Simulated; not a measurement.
# ZrS (Fm-3m), symmetry broken, then relaxed

Theory: DFT PBEsol, scalar-relativistic, plane waves, PAW. Cutoff 420 eV, Γ-centred 12×12×12 k-points, Gaussian smearing of 0.15 eV. No spin polarisation. Energies are free energies at this smearing, counted from the undisturbed cell; pressure is positive in compression.

The undisturbed cell (relaxed at this level; it needn't be the usual structure):

```xyz
2
Lattice="0.0000 2.5831 2.5831 2.5831 0.0000 2.5831 2.5831 2.5831 0.0000" Properties=species:S:1:pos:R:3 pbc="T T T"
Zr    0.0000    0.0000    0.0000
S     2.5831    2.5831    2.5831
```

The atoms are displaced (Å, in the unstrained cell):

```csv
atom,ux,uy,uz
Zr1,0.091,0.039,-0.171
S2,-0.091,-0.039,0.171
```

The cell is strained by (0.0010, 0.0064, -0.0015, -0.0173, 0.0152, 0.0057) (xx, yy, zz, yz, xz, xy; engineering shear). The atoms are then relaxed in that fixed cell.

Task: How much of the energy do the atoms recover?

Result: The disturbance cost 306.0 meV/atom, and 1.7 meV/atom remain in the strained cell. The final space group reads R-3m (tolerance 0.05 Å).

Final structure:

```xyz
2
Lattice="0.0269 2.5773 2.5570 2.6053 -0.0149 2.5989 2.5931 2.6069 -0.0027" Properties=species:S:1:pos:R:3 pbc="T T T"
Zr    2.6322    2.5622    5.1553
S     2.6128    2.5848    2.5773
```

The relaxation, step by step (energy from the first step):

```csv
step,ΔE (meV/atom),largest force component (eV/Å),pressure (GPa)
1,0.0,3.565,n/a
2,-277.9,0.806,n/a
3,-304.3,0.009,n/a
4,-304.3,0.008,n/a
```

Frames along the relaxation (Å, eV/Å):

```xyz
2
Lattice="0.027 2.577 2.557 2.605 -0.015 2.599 2.593 2.607 -0.003" Properties=species:S:1:pos:R:3:forces:R:3 pbc="T T T" step=1
Zr    0.090    0.041   -0.171   -1.118   -0.440    3.565
S     2.523    2.544    2.747    1.118    0.440   -3.565
2
Lattice="0.027 2.577 2.557 2.605 -0.015 2.599 2.593 2.607 -0.003" Properties=species:S:1:pos:R:3:forces:R:3 pbc="T T T" step=2
Zr    0.020    0.007   -0.062   -0.222   -0.079    0.806
S     2.593    2.578    2.639    0.222    0.079   -0.806
2
Lattice="0.027 2.577 2.557 2.605 -0.015 2.599 2.593 2.607 -0.003" Properties=species:S:1:pos:R:3:forces:R:3 pbc="T T T" step=3
Zr    0.000    0.000   -0.001    0.000    0.001    0.009
S     2.613    2.585    2.577   -0.001   -0.001   -0.008
2
Lattice="0.027 2.577 2.557 2.605 -0.015 2.599 2.593 2.607 -0.003" Properties=species:S:1:pos:R:3:forces:R:3 pbc="T T T" step=4
Zr    0.000    0.000   -0.001    0.001    0.001    0.008
S     2.613    2.585    2.577   -0.001   -0.001   -0.008
```

Cost: 3 runs of about 6.2 core-minutes in all, on Intel Xeon Processor @ 2.50GHz (Skylake/Cascade Lake) (shared hosts).